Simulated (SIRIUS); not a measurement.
TiSi: single point with OPBE

TiSi:

```xyz
2
Lattice="1.8162 -2.1176 0.0000 1.8162 2.1176 0.0000 0.0000 0.0000 3.8039" Properties=species:S:1:pos:R:3 pbc="T T T"
Ti    1.8162    0.0000    0.0000
Si    0.0000    0.0000    1.9020
```

The cell comes from a database or a generator and needn't be the stable form of this composition.

* Program: SIRIUS 7.10.0
* Task: single point
* Functional: OPBE
* Potentials or basis: PseudoDojo 0.4.1 PBE standard (scalar relativistic)
* Cutoff: 1152 eV
* Density cutoff: 4606 eV
* k mesh: 7 × 7 × 5
* Occupations: fermi-dirac, width 0.05 eV
* Spin: no spin polarisation
* Libxc names: ["XC_GGA_X_OPTX", "XC_GGA_C_PBE"]
* Energy tol: 1e-08 Ha
* Density tol: 1e-06
* Mixer: anderson
* Mixing beta: 0.7
* Max scf: 100
* Radial cutoff for the potentials' integrals: 6.5 bohr

The pressure is -8.3 GPa. The band gap on the k mesh is none (metal or under the smearing width).

Stress tensor (GPa, compression positive):
```
 -6.61   0.00   0.00
  0.00 -10.35   0.00
  0.00   0.00  -7.88
```

It took 30 s on 1 thread of Arm Neoverse V2, with other jobs on the host, peak memory 0.42 GiB.

Caveat: the potentials were made for another functional, which shifts forces and pressure.
